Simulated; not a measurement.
Input of a run:

Contents of input.yaml:

```yaml
crystal:
  lattice:
    - [0.0, 2.269, 2.269]
    - [2.269, 0.0, 2.269]
    - [2.269, 2.269, 0.0]
  atoms:
    - { symbol: P, position: [0.704648, 0.790193, 0.775813] }
    - { symbol: B, position: [-0.013997, -0.028189, 0.062521] }
hamiltonian:
  xc: r2scan
  pseudopotentials: { kind: paw }
kpoints:
  mp_grid: { grid: [8, 8, 8] }
scf:
  occupations: { method: fixed }
output:
  forces: true
  stress: true
relax:
  f_tol: 0.01
  max_steps: 40
```

Potentials or basis: built-in PAW.

The run is started by

```sh
$ dft run input.yaml --threads 1 --pin off --max-ram 2560MiB --backend cpu --events-out ev --progress --plain --runs-dir out
```

Predict the energy gained by relaxing.

150.9 meV/atom.

What does it give for the band gap on the k mesh?

1.45 eV, indirect (least direct gap 3.60 eV).

Step by step:
```tsv
step	energy change (eV)	largest force (eV/Å)
1	0.0000	2.9396
2	-0.2435	1.4512
3	-0.3018	0.0148
4	-0.3018	0.0147
5	-0.3018	0.0001
```

Caveat: the PAW data sets come from PBE, with cores solved anew for the run's functional, which leaves a small shift of forces and pressure. A k mesh can miss the band edges.

The r2SCAN relaxation behind this (2 atoms in its input) took 53 s (wall time) on one thread of Arm Neoverse V1, with a peak memory of 0.45 GiB. The host was shared, and the program was a development build.
